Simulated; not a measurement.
# Migration of Li in TiO2

All numbers below come from DFT PBEsol, scalar-relativistic, plane waves, PAW. (420 eV cutoff, 2×2×2 k-mesh, shifted by half a step, Gaussian smearing of 0.02 eV, no spin polarisation)

Host crystal, relaxed:

```cif
data_structure
_symmetry_space_group_name_H-M 'P 1'
_symmetry_Int_Tables_number 1
_cell_length_a 4.5912
_cell_length_b 4.5912
_cell_length_c 2.9390
_cell_angle_alpha 90.000
_cell_angle_beta 90.000
_cell_angle_gamma 90.000
_cell_volume 61.95
loop_
_atom_site_label
_atom_site_type_symbol
_atom_site_fract_x
_atom_site_fract_y
_atom_site_fract_z
_atom_site_occupancy
Ti1 Ti 0.50000 0.50000 0.00000 1
Ti2 Ti 0.00000 0.00000 0.50000 1
O1 O 0.69556 0.69556 0.50000 1
O2 O 0.80444 0.19556 0.00000 1
O3 O 0.19556 0.80444 0.00000 1
O4 O 0.30444 0.30444 0.50000 1
```

In a supercell of 36 host sites with charge +1, interstitial Li hops to an equivalent place, moving 1.25 Å between the relaxed ends. Climbing-image nudged elastic band at fixed cell with images 0 (start) to 6 (end), the path measured over all atoms, converged to 0.05 eV/Å; the order of the saddle wasn't checked, and the small cell leaves errors of about a tenth of an eV.

Supercell rows in host cell vectors: -1 -1 0; -1 1 0; 0 0 -3. Li was set at (0.000, 0.500, 0.250) of the host cell.

At the relaxed start Li has 2 O at 1.80 Å, 2 O at 2.02 Å, 1 O at 2.16 Å, 1 O at 2.17 Å, 2 Ti at 2.52 Å.

Problem. How high is the barrier, and where does the atom pass?

Solution. 0.01 eV at image 3, where Li has 4 O at 1.82 Å, 4 Ti at 2.59 Å.

Cost: 1 run of about 16 core-minutes, on Intel Xeon Platinum 8488C (Sapphire Rapids) (shared hosts).